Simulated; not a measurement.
## LiPt: frozen-core PAW against all-electron methods

```
Li Pt
1.0
     2.74628    0.00000    0.00000
    -1.37314    2.37835    0.00000
     0.00000    0.00000    4.17047
Li Pt
1 1
Cartesian
  0.0000 0.0000 2.0852
  1.3731 0.7928 0.0000
```

Atom numbers follow the list: Li1, Pt2.

Conventional cell: a = 2.746 Å, b = 2.746 Å, c = 4.170 Å, α = 90.00°, β = 90.00°, γ = 120.00°. Li (atom 1) has 6 Pt at 2.62 Å and 6 Li at 2.75 Å as nearest neighbours. Pt (atom 2) has 6 Li at 2.62 Å and 6 Pt at 2.75 Å as nearest neighbours.

Structure from Materials Project entry mp-11807 (possibly hypothetical), not relaxed further.

Spin polarisation is left out, and whether a magnetic state lies lower isn't shown here.

Spin–orbit coupling is left out, though it moves levels of the heavy atoms by tenths of an eV or more.

All numbers are computed: DFT, PBE, PAW with the program's default frozen-core files, scalar-relativistic; DFT, PBE, all-electron LAPW, scalar-relativistic.

For PAW: a Γ-centred 14×14×8 k mesh, Fermi–Dirac smearing of 0.03 eV, cutoff 420 eV, no spin polarisation. LAPW targets a basis error of 0.5 meV/atom. The runs share mesh, smearing and spin set-up. Plane-wave (PAW) pressures include the program's estimate of the Pulay term.

Stress and pressure are positive in compression.

Levels count from the Fermi level.

PAW results:

| quantity | PAW |
| --- | --- |
| pressure (GPa) | 2.47 |
| stress xx (GPa) | 2.34 |
| stress zz (GPa) | 2.74 |
| highest filled level at Γ (eV) | -0.879 |
| lowest empty level at Γ (eV) | 0.532 |
| highest filled level at L (eV) | -1.735 |
| lowest empty level at L (eV) | 0.551 |
| highest filled level at K (eV) | -3.051 |
| lowest empty level at K (eV) | 3.302 |

Question: What does all-electron LAPW give for the same quantities?

Answer: 
| quantity | LAPW |
| --- | --- |
| pressure (GPa) | 2.46 |
| stress xx (GPa) | 2.32 |
| stress zz (GPa) | 2.75 |
| highest filled level at Γ (eV) | -0.879 |
| lowest empty level at Γ (eV) | 0.532 |
| highest filled level at L (eV) | -1.734 |
| lowest empty level at L (eV) | 0.557 |
| highest filled level at K (eV) | -3.052 |
| lowest empty level at K (eV) | 3.299 |

Time and hardware: of two timed runs behind this (inputs of 2 atoms), the shorter took 14 s of wall time and the longer 39 s, on one thread of Intel Xeon 6975P-C (Granite Rapids). Launch command: `dft run input.yaml --threads 1 --pin off --max-ram 2048MiB --backend cpu --events-out ev --progress --plain --runs-dir out`. The hosts were shared, so the times are rough. The program was a development build.
